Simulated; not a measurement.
**LiMg under strains and displacements**

The calculation used DFT PBEsol, scalar-relativistic, plane waves, PAW.

Settings: cutoff 420 eV, Γ-centred mesh 15×15×4 on the computed 4-atom cell, Gaussian smearing of 0.10 eV; no spin polarisation.

Reference cell:

```
Li Mg
1.0
     3.13622    0.00000    0.00000
    -1.56811    2.71605    0.00000
     0.00000    0.00000   10.11723
Li Mg
2 2
Direct
  0.66667 0.33333 0.62439
  0.33333 0.66667 0.37561
  0.33333 0.66667 0.87078
  0.66667 0.33333 0.12922
```

Each variant moves atoms of this cell by the vectors given, if any (Å), and then applies a symmetric strain (tensor components, Cartesian axes). The reference cell isn't relaxed at this level. Energies are per atom at zero smearing, counted from the lowest variant. Pressure is positive in compression.

1. strain (xx yy zz yz xz xy, %) -3.15 -3.15 -4.64 0.00 0.00 0.00; moves: Li1 (0.000, 0.000, 0.045); Li2 (0.000, 0.000, -0.045); Mg3 (0.000, 0.000, -0.207); Mg4 (0.000, 0.000, 0.207)
2. strain (xx yy zz yz xz xy, %) 4.19 4.19 -4.81 0.00 0.00 0.00; moves: Li1 (0.000, 0.000, -0.034); Li2 (0.000, 0.000, 0.034); Mg3 (0.000, 0.000, -0.078); Mg4 (0.000, 0.000, 0.078)
3. no strain; moves: Li1 (0.000, 0.000, 0.090)
4. no strain; moves: Li1 (-0.025, 0.082, -0.123)

```tsv
variant	ΔE (meV/atom)	P (GPa)	largest force (eV/Å)	gap on mesh (eV)	space group
1	59.6	3.33	0.79	0	P-3m1
2	22.1	-1.17	0.18	0	P-3m1
3	0.4	-0.14	0.18	0	P3m1
4	?	?	?	?	?
```

Task: Give the withheld rows.

Result:
| variant | ΔE (meV/atom) | P (GPa) | largest force (eV/Å) | gap on mesh (eV) | space group |
| --- | --- | --- | --- | --- | --- |
| 4 | 0.0 | -0.35 | 0.16 | 0 | P1 |

Time and hardware: 4 timed runs behind this (PBEsol single point; inputs of 4 atoms) needed 3.2 to 22 s of wall time each, on one thread (processor not recorded). Launch command: `dft run input.yaml --threads 1 --pin off --max-ram 1331MiB --backend cpu --events-out ev --progress --plain --runs-dir out`. The program was a development build.
